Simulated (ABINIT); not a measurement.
Runs of ABINIT 10.8.3 (patched build) on SiO2. Symmetry: P3_221, No. 154, trigonal system. Conventional cell: a = 4.917 Å, b = 4.917 Å, c = 5.432 Å, α = 90.00°, β = 90.00°, γ = 120.00°. Si (site symmetry 2) has 4 O at 1.61 to 1.62 Å as nearest neighbours. O (site symmetry 1) has 2 Si at 1.61 to 1.62 Å as nearest neighbours. The cell comes from a database or a generator and needn't be the stable form of this composition.

```csv
task,level,potentials or basis,cell,k mesh,cutoff (eV),fine-grid cutoff,gap on the mesh (eV),pressure (GPa),largest force (eV/Å)
band structure,PBE,JTH PAW PBE v2.0,as given,6 × 6 × 5,626,1224.51 eV,5.93,3.6,(c)
band structure,PBEsol,JTH PAW PBE v2.0,as given,6 × 6 × 5,626,1224.51 eV,5.81,0.9,0.05
band structure,LDA,JTH PAW LDA v2.0,as given,6 × 6 × 5,626,1224.51 eV,5.68,(b),(a)
single point,PBE,JTH PAW PBE v2.0,"atoms moved at random, drawn with an rms of 0.05 Å",6 × 6 × 5,626,1224.51 eV,5.59,5.3,6.49
band structure,r2SCAN,JTH PAW PBE v2.0,as given,4 × 4 × 3,762,1360.57 eV,6.62,-2.4,0.13
```

Alike in all rows: no spin polarisation; smearing fermi-dirac 0.05 eV.

Question: Fill in the values left out.

Answer: (a) 0.15; (b) -3.2; (c) 0.14.

Caveats: the atomic spheres overlap; the PAW data sets were made with another functional, which shifts forces and pressure a little (some runs); an odd mesh through Γ misses points on the zone boundary, where band edges often lie (some runs).

Wall-clock times with 9 atoms in the input: LDA band structure, 8.4 min; PBEsol band structure, 9.8 min; PBE band structure, 9.9 min; PBE single point, 13 min; r2SCAN band structure, 37 min. They ran on one thread of Arm Neoverse V1 or Arm Neoverse V2. Launch command: `abinit run.abi > log 2>&1`. The times give a sense of scale, and aren't a controlled comparison. The hosts were shared with other jobs, which can slow a run.
